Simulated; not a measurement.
# Does relaxation matter for the field gradients of HgI2 with Pb replacing Hg?

Start: a supercell of HgI2 (space group P4_2/nmc) built from an entry of the Crystallography Open Database (COD), with all atoms left at the host's positions.

Space group P-4m2 (No. 115); a = 8.7140, c = 12.3600 Å.

```csv
site,Wyckoff,site symmetry,x,y,z
Pb,1a,-4m2,0.0000,0.0000,0.0000
Hg2,2g,2mm.,0.0000,0.5000,0.0000
Hg4,1b,-4m2,0.5000,0.5000,0.0000
Hg5,4i,..2,0.2500,0.2500,0.5000
I9,4j,.m.,0.0000,0.2500,0.1390
I11,4k,.m.,0.5000,0.2500,0.1390
I13,4j,.m.,0.0000,0.2500,0.6390
I15,4k,.m.,0.5000,0.2500,0.6390
```

One atom of each set is listed.

Level of theory: DFT, PBE, plane waves and PAW, scalar-relativistic, 420 eV cutoff, Γ-centred 2×2×2 k-points, Fermi–Dirac smearing 0.01 eV.

The largest force at the start is 2.3 eV/Å. Relaxing the ions at fixed cell moves them by 0.318 Å at most (atom 21, I) and 0.143 Å rms.

```csv
site,moved (Å),first shell before,first shell after,V_zz before (10²¹ V/m²),η before
Pb,0.000,4 I at 2.77 Å,4 I at 3.05 Å,-3.15,0.00
Hg2,0.098,4 I at 2.77 Å,4 I at 2.82–2.83 Å,-1.77,0.19
Hg4,0.000,4 I at 2.77 Å,4 I at 2.82 Å,-1.48,0.00
Hg5,0.025,4 I at 2.77 Å,4 I at 2.81–2.83 Å,-1.79,0.10
I9,0.318,"1 Pb at 2.77 Å, 1 Hg at 2.77 Å, angle 103°","1 Hg at 2.82 Å, 1 Pb at 3.05 Å, angle 96°",38.7,0.90
I11,0.051,"2 Hg at 2.77 Å, angle 103°","2 Hg at 2.82–2.83 Å, angle 101°",-51.8,0.43
I13,0.065,"2 Hg at 2.77 Å, angle 103°","2 Hg at 2.83 Å, angle 102°",-51.2,0.43
I15,0.100,"2 Hg at 2.77 Å, angle 103°","2 Hg at 2.81 Å, angle 100°",-52.1,0.42
```

Task: What are V_zz and η after the relaxation?

Result: 

| site | V_zz after | η after | change of V_zz |
| --- | --- | --- | --- |
| Pb | -9.32 | 0.00 | -6.17 |
| Hg2 | -6.85 | 0.12 | -5.08 |
| Hg4 | -1.97 | 0.00 | -0.49 |
| Hg5 | -3.79 | 0.35 | -2.00 |
| I9 | -38.4 | 0.83 | – |
| I11 | -51.9 | 0.31 | -0.11 |
| I13 | -51.4 | 0.34 | -0.23 |
| I15 | -52.9 | 0.29 | -0.75 |

The largest change of V_zz along a kept axis is on Pb, from -3.15 to -9.32. The whole tensor moves most on I9, by 12.22 along its most changed direction. Where |V_zz| stays above 0.1 and the axes keep their order, η moves most on Hg5, from 0.10 to 0.35. On Hg2 V_xx and V_yy change places (or their axes turn by over 50°), so the two values of η hide a larger change. On I9 the largest principal value lies along another axis in the second run, so the two V_zz can't be compared directly. The host's own positions weren't relaxed first, so part of the change far from the defect can be the host's relaxation.

The defect repeats with the cell of 24 atoms, so it feels its images: sites between two images don't show the values beside a lone defect, and zeros or small values of η there can come from the images' arrangement. Hg and I carry a gradient in the pure host already, so the values there aren't the defect's effect alone. Spin–orbit coupling is left out, which by the program's warning shifts gradients at and beside heavy atoms such as Hg and Pb by some per cent, and by up to a factor of two.
Before: The neighbours have not yet relaxed around the defect (largest force 2.3 eV/Å), so a real crystal will differ.
After: The relaxation keeps the site symmetry -4m2 of the start, so the impurity can't leave its site; a start off the site could end lower.

Timing: of two timed runs behind this (inputs of 24 atoms), the shorter took 53 s of wall time and the longer 2 min, on 4 threads of Intel Xeon at 2.7 GHz. Launch command: `dft run input.yaml --threads 4 --pin off --max-ram 8192MiB --backend cpu --events-out ev --progress --plain --runs-dir out`. The machines were shared, and the program was a development build.
